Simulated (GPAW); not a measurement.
Runs of GPAW 26.7.0 on RbCl. It takes space group Pm-3m (No. 221, cubic). The conventional cell has a = 3.936 Å, b = 3.936 Å, c = 3.936 Å, α = 90.00°, β = 90.00°, γ = 90.00°. Rb (site symmetry m-3m) is surrounded by 8 Cl at 3.41 Å. Cl (site symmetry m-3m) has 8 Rb at 3.41 Å as nearest neighbours. Measurements of this composition are mostly on another form, of space group No. 225.

```csv
level,potentials or basis,eigensolver,gap on the mesh (eV),pressure (GPa)
PBE,"GPAW PAW data sets (gpaw-data 1.2.1), pw",-,(c),0.9
revPBE,"the program's PAW data sets (release 1.2.1) made for this functional, pw",-,(a),2.4
RPBE,"the program's PAW data sets (release 1.2.1) made for this functional, pw",-,5.32,2.8
LDA,"the program's PAW data sets (release 1.2.1) made for this functional, pw",-,4.55,-2.4
BLYP,"PAW data sets generated in the run's folder for this functional, pw",davidson,(b),2.1
```

Alike in all rows: task band structure; no spin polarisation; cell as given; k mesh 7 × 7 × 7; cutoff (eV) 600; smearing fermi-dirac 0.05 eV.

Fill in the values left out.

(a) 5.26; (b) 5.02; (c) 4.99.

A k mesh can miss the band edges, and the runs leave out spin-orbit coupling on Rb.

Wall time of the runs with 2 atoms in the input: LDA band structure, 79 s; BLYP band structure, 80 s; PBE band structure, 81 s; revPBE band structure, 82 s; RPBE band structure, 83 s. They ran on one thread of Arm Neoverse N1. This isn't a like-for-like benchmark. The hosts were shared, so the times are rough.
